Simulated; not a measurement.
The system is NaMgF3.

```
CELL_PARAMETERS angstrom
3.95084 0.00000 0.00000
0.00000 3.95084 0.00000
0.00000 0.00000 3.95084
ATOMIC_POSITIONS crystal
Mg 0.50000 0.50000 0.50000
Na 0.00000 0.00000 0.00000
F 0.00000 0.50000 0.50000
F 0.50000 0.00000 0.50000
F 0.50000 0.50000 0.00000
```

The cell comes from a database or a generator and needn't be the stable form of this composition.

Base run:

```yaml
Program: an electronic-structure code
Functional: LDA
Potentials_or_basis: built-in PAW
Cutoff: 420 eV
Density_cutoff: 1680 eV
k_mesh: 6 × 6 × 6
Occupations: fixed
Spin: no spin polarisation
```

Its results: band gap on the k mesh 5.63 eV, indirect (least direct gap 6.08 eV); pressure -6.5 GPa.

After a change of settings the same cell gave: band gap on the k mesh 6.83 eV, indirect (least direct gap 7.26 eV); pressure -3.5 GPa. Which change was it?
A. functional from LDA to PBEsol; level from lda to pbesol
B. functional from LDA to r2SCAN; cutoff from 420 eV to 500 eV; density cutoff from 1680 eV to 2000 eV; level from lda to r2scan
C. k mesh from 6 × 6 × 6 to 7 × 7 × 7; occupations from fixed to fermi-dirac, width 0.05 eV; potential files from those of the base run to others of the same set

B.

Caveats: the PAW data sets come from PBE, with cores solved anew for the run's functional, which leaves a small shift of forces and pressure.

Not every run made on this cell is shown here.

Time and hardware: 6 timed runs behind this (inputs of 5 atoms) took 0.96 to 55 s of wall time each (median 3.6 s), on 2 threads of AMD EPYC 7R13 (Zen 3) or AMD EPYC 7R43 (Zen 3), plus one NVIDIA H100 GPU for 2 of the runs. The hosts were shared with other jobs. The program was a development build.
